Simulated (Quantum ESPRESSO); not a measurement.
Runs of Quantum ESPRESSO 7.5 on SnS2 (Berndtite-2T). Symmetry: P-3m1, No. 164, trigonal system. The conventional cell has a = 3.639 Å, b = 3.639 Å, c = 5.868 Å, α = 90.00°, β = 90.00°, γ = 120.00°. Sn (site symmetry -3m) has 6 S at 2.56 Å as nearest neighbours. S (site symmetry 3m) is surrounded by 3 Sn at 2.56 Å. 

| cell | gap on the mesh (eV) |
| --- | --- |
| volume scaled by 1.04 | (a) |
| volume scaled by 0.96 | (b) |
| volume scaled by 0.92 | 1.90 |
| as given | 1.72 |
| volume scaled by 1.08 | 1.52 |

Alike in all rows: task single point; level PBE; potentials or basis PseudoDojo 0.4.1 SR PBE standard; no spin polarisation; k mesh 3 × 3 × 4; cutoff (eV) 980; smearing fixed; the mesh is coarse, so values aren't converged.

Q: Estimate the missing entries.

A: (a) 1.63; (b) 1.81.

Caveats: all runs use coarse meshes; spin-orbit coupling is left out, which moves the levels of the heavy elements; an odd mesh through Γ misses points on the zone boundary, where band edges often lie.

A k mesh can miss the band edges, and the runs leave out spin-orbit coupling on Sn.

Run times: 5 timed runs behind this (PBE single point; inputs of 3 atoms) needed 2.3 to 3 min of wall time each (median 2.8 min), on one thread of Arm Neoverse V1 or Intel Xeon Platinum 8488C (Sapphire Rapids). The hosts were shared, so the times are rough.
